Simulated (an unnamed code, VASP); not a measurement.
This is a calculation of MgO2 for the unnamed code.

input.yaml

```yaml
crystal:
  lattice:
    - [4.82861247, 0.0, 0.0]
    - [0.0, 4.82861247, 0.0]
    - [0.0, 0.0, 4.82861247]
  atoms:
    - { symbol: Mg, position: [0.0, 0.0, 0.0] }
    - { symbol: Mg, position: [0.5, 0.0, 0.5] }
    - { symbol: Mg, position: [0.5, 0.5, 0.0] }
    - { symbol: Mg, position: [0.0, 0.5, 0.5] }
    - { symbol: O, position: [0.58942444, 0.91057556, 0.08942444] }
    - { symbol: O, position: [0.91057556, 0.08942444, 0.58942444] }
    - { symbol: O, position: [0.08942444, 0.58942444, 0.91057556] }
    - { symbol: O, position: [0.41057556, 0.41057556, 0.41057556] }
    - { symbol: O, position: [0.58942444, 0.58942444, 0.58942444] }
    - { symbol: O, position: [0.91057556, 0.41057556, 0.08942444] }
    - { symbol: O, position: [0.08942444, 0.91057556, 0.41057556] }
    - { symbol: O, position: [0.41057556, 0.08942444, 0.91057556] }
hamiltonian:
  xc: pbe
  pseudopotentials: { kind: paw }
kpoints:
  mp_grid: { grid: [6, 6, 6] }
scf:
  occupations: { method: fermi_dirac, width: 0.05 }
output:
  forces: true
  stress: true
relax:
  f_tol: 0.01
  max_steps: 40
  cell: { stress_tol: 0.05 }
```

Potentials or basis: unnamed-code PAW.

Launch:

```sh
$ dft run input.yaml --threads 4 --pin off --max-ram 11264MiB --backend cpu --events-out ev --progress --plain --runs-dir out
```

**Question.** Translate it to VASP 6.6.1. Potentials there: VASP PAW PBE potentials, release 64 (Mg, O).

**Answer.** As run (the cutoff follows the program's own potentials):

Contents of INCAR:

```
SYSTEM = MgO2
PREC = Accurate
ENCUT = 600
EDIFF = 1E-6
ISMEAR = -1
SIGMA = 0.05
LREAL = .FALSE.
LASPH = .TRUE.
NELM = 100
ALGO = Normal
ISIF = 3
LWAVE = .FALSE.
LCHARG = .FALSE.
GGA = PE
IBRION = 2
NSW = 40
EDIFFG = -0.01
```

File KPOINTS:

```
regular mesh
0
G
  6 6 6
  0 0 0
```

Contents of POSCAR:

```
MgO2
1.0
    4.8286124700      0.0000000000      0.0000000000
    0.0000000000      4.8286124700      0.0000000000
    0.0000000000      0.0000000000      4.8286124700
Mg O
4 8
Direct
    0.0000000000      0.0000000000      0.0000000000
    0.5000000000      0.0000000000      0.5000000000
    0.5000000000      0.5000000000      0.0000000000
    0.0000000000      0.5000000000      0.5000000000
    0.5894244400      0.9105755600      0.0894244400
    0.9105755600      0.0894244400      0.5894244400
    0.0894244400      0.5894244400      0.9105755600
    0.4105755600      0.4105755600      0.4105755600
    0.5894244400      0.5894244400      0.5894244400
    0.9105755600      0.4105755600      0.0894244400
    0.0894244400      0.9105755600      0.4105755600
    0.4105755600      0.0894244400      0.9105755600
```

Potentials or basis: VASP PAW PBE potentials, release 64 (Mg, O).

Run with:

```bash
$ cat potpaw_PBE.64/Mg/POTCAR potpaw_PBE.64/O/POTCAR > POTCAR
$ mpirun -np 1 vasp_std > vasp.out
```

Both were run:

|  | VASP | unnamed code | unnamed code less VASP |
| --- | --- | --- | --- |
| relaxed volume (Å³/atom) | 9.72 | 9.77 | +0.053 |
| relaxed cell length with the largest relative difference (Å) | 4.886 | 4.895 | +0.0089 |
| energy change over the relaxation (meV/atom) | -5 | -7 | -1.7 |

The two sets of potentials don't hold the same shells in valence.

Caveats: the plane-wave basis is chosen anew once the cell has moved, so the energies of steps on either side of that aren't comparable (unnamed code); the pressure holds a Pulay correction of +0.8 GPa for the finite cutoff (unnamed code). A k mesh can miss the band edges. PBE gaps usually lie below the measured ones, often by a third to a half.

Run times:

|  | unnamed code | VASP |
| --- | --- | --- |
| wall time | 4.3 s | not given |
| run on | 4 threads | 1 core |
| processor | AMD EPYC 9R45 (Zen 5) | Intel Xeon 6975P-C (Granite Rapids) |
| launch command | `dft run input.yaml --threads 4 --pin off --max-ram 11264MiB --backend cpu --events-out ev --progress --plain --runs-dir out` | `mpirun -np 1 vasp_std > vasp.out` |

Each run was timed once on a shared host, so it is rough. The unnamed code's time covers its whole relaxation, of 7 steps. The unnamed code was a development build.
